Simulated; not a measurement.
Crystal: BiSe.

```xyz
2
Lattice="0.0000 2.9950 2.9950 2.9950 0.0000 2.9950 2.9950 2.9950 0.0000" Properties=species:S:1:pos:R:3 pbc="T T T"
Bi    0.0000    0.0000    0.0000
Se    2.9950    2.9950    2.9950
```

Measurements of this composition are mostly on another form, of space group No. 164.

```yaml
Program: an electronic-structure code
Task: relaxation of cell and atoms
Functional: PBE
Potentials_or_basis: built-in PAW
Cutoff: "420 eV (not typed: the program's choice for these potentials)"
k_mesh: 8 × 8 × 8
Occupations: fermi-dirac, width 0.05 eV
Spin: no spin polarisation
```

At the start: volume 26.87 Å³/atom.

**Question.** Where does the relaxation end?

**Answer.** It ends after 5 steps and the volume is 29.32 Å³/atom (+9.1 %); space group Fm-3m (No. 225, to 0.05 Å).

The path:
```tsv
step	energy change (eV)	largest force (eV/Å)	volume (Å³)
1	0.0000	0.0000	53.73
2	-0.0511	0.0000	61.98
3	-0.0809	0.0000	59.09
4	-0.0816	0.0000	58.65
5	-0.0823	0.0000	58.65
```

Final structure:
```xyz
2
Lattice="0.0000 3.0837 3.0837 3.0837 0.0000 3.0837 3.0837 3.0837 0.0000" Properties=species:S:1:pos:R:3 pbc="T T T"
Bi    0.0000    0.0000    0.0000
Se    3.0837    3.0837    3.0837
```

Caveat: the plane-wave basis is chosen anew once the cell has moved, so the energies of steps on either side of that aren't comparable.

The PBE cell relaxation behind this (2 atoms in its input) took 4.9 s of wall time on 2 threads of Arm Neoverse V2, with a peak memory of 0.35 GiB. Launch command: `dft run input.yaml --threads 2 --pin off --max-ram 5632MiB --backend cpu --events-out ev --progress --plain --runs-dir out`. The host was shared with other jobs. The program was a development build.
